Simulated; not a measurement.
Crystal: SnSb (Stistaite).

```
CELL_PARAMETERS angstrom
2.15341 1.24327 3.57375
-2.15341 1.24327 3.57375
0.00000 -2.48655 3.57375
ATOMIC_POSITIONS crystal
Sb 0.50000 0.50000 0.50000
Sn 0.00000 0.00000 0.00000
```

Base run:

| Quantity | Value |
| --- | --- |
| Program | unnamed code |
| Functional | r2SCAN |
| Potentials or basis | built-in PAW |
| Cutoff | 500 eV (not typed: the program's choice for these potentials) |
| k mesh | 8 × 8 × 8 |
| Occupations | fermi-dirac, width 0.05 eV |
| Spin | no spin polarisation |

Its results: band gap on the k mesh none (metal or under the smearing width); pressure 0.3 GPa.

**Question.** The run is repeated on the same cell with these changes: functional from r2SCAN to revPBE; cutoff from 500 eV (not typed: the program's choice for these potentials) to 420 eV (not typed: the program's choice for these potentials). What comes out?

**Answer.** Band gap on the k mesh none (metal or under the smearing width); pressure 2.8 GPa.

Caveats: spin-orbit coupling is left out, which moves the levels of the heavy elements; the PAW data sets come from PBE, with cores solved anew for the run's functional, which leaves a small shift of forces and pressure.

Wall-clock times with 2 atoms in the input: revPBE band structure, 5.2 s; r2SCAN band structure, 15 s. They ran on 2 threads of Intel Xeon at 2.7 GHz. Each time covers all that its run computed. The hosts were shared, so the times are rough. The program was a development build.
